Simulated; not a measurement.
# RbAu: a tetragonal deformation path

One table from this session's results is given with a row withheld; the runs are named, their logs left out.

Method: DFT LDA, scalar-relativistic, plane waves, PAW.

### The system as given

It takes space group Pm-3m (No. 221, cubic). The conventional cell has a = 4.098 Å, b = 4.098 Å, c = 4.098 Å, α = 90.00°, β = 90.00°, γ = 90.00°. Rb (site symmetry m-3m) is surrounded by 8 Au at 3.55 Å. Au (site symmetry m-3m) is surrounded by 8 Rb at 3.55 Å.

As a file:

```
CELL_PARAMETERS angstrom
4.09800 0.00000 0.00000
0.00000 4.09800 0.00000
0.00000 0.00000 4.09800
ATOMIC_POSITIONS crystal
Rb 0.50000 0.50000 0.50000
Au 0.00000 0.00000 0.00000
```

The cell is taken as given, not relaxed at this level.

### The reference cell

The reference gives a free energy of -16035.8519 eV, pressure -2.28 GPa, largest force 0.000 eV/Å and gap on the mesh 0.14 eV. It was computed beforehand with the settings of the runs below.

The first run:

At fixed volume and fractional coordinates, lengths along (0.000, 0.000, 1.000) are scaled against those across it; ρ is that ratio over its starting value.

input.yaml

```yaml
crystal:
  lattice:
    - [4.6000810405, 0.0, 0.0]
    - [0.0, 4.6000810405, 0.0]
    - [0.0, 0.0, 3.2522572957]
  atoms:
    - { symbol: Rb, position: [0.5, 0.5, 0.5] }
    - { symbol: Au, position: [0.0, 0.0, 0.0] }
basis:
  ecutwfc: 420
kpoints:
  mp_grid: { grid: [10, 10, 10] }
hamiltonian:
  xc: lda
scf:
  occupations: { method: gaussian, width: 0.03 }
output:
  forces: true
  stress: true
  eigenvalues: true
```

On the command line:

```sh
dft run input.yaml --threads 1 --pin off --max-ram 2560MiB --backend cpu --events-out ev --progress --plain --runs-dir out
```

Among the steps run: ρ = 0.707; Point ρ = 1.414; Point ρ = 0.850; ρ = 1.200; At ρ = 0.780; ρ = 1.300; ρ = 0.920; At ρ = 1.100; ρ = 0.650; Point ρ = 1.500; ρ = 0.960; Point ρ = 1.050.

One of the session's tables, all rows but one given; the rest of the session is left out.

Collected from the runs (energy zero: the undisturbed cell):

| ρ | ΔE (meV/atom) | pressure (GPa) | gap on the mesh (eV) |
| --- | --- | --- | --- |
| 0.650 | 122.9 | -3.8 | 0.00 |
| 0.707 | 95.0 | -3.3 | 0.00 |
| 0.780 | 51.4 | -2.8 | 0.00 |
| 0.850 | 22.7 | -2.5 | 0.00 |
| 0.920 | 6.2 | -2.4 | 0.00 |
| 0.960 | ? | ? | ? |
| 1.000 | 0.0 | -2.3 | 0.14 |
| 1.050 | 2.3 | -2.3 | 0.03 |
| 1.100 | 9.0 | -2.4 | 0.00 |
| 1.200 | 34.8 | -2.6 | 0.00 |
| 1.300 | 75.7 | -3.0 | 0.00 |
| 1.414 | 136.0 | -3.4 | 0.00 |
| 1.500 | 188.6 | -3.8 | 0.00 |

**Question.** Estimate the row for ρ = 0.960.

Worked estimate for «ΔE (meV/atom)». A straight line through the neighbours (0.920, 6.2) and (1.000, 0.0) gives 6.2 + (0.0 − 6.2) × (0.960 − 0.920) / (1.000 − 0.920) = 3.1; a parabola fitted to 4 rows on both sides gives 1.5.

The run gave: ΔE (meV/atom): 1.5; pressure (GPa): -2.3; gap on the mesh (eV): 0.09. In «ΔE (meV/atom)» the line misses by +1.6 and the parabola by 0.0.

Run times: 13 of the runs behind this (LDA single point; inputs of 2 atoms) took 3.7 to 10 s of wall time each (median 7.8 s), on one thread of Arm Neoverse V1. The hosts were shared, and the program was a development build.
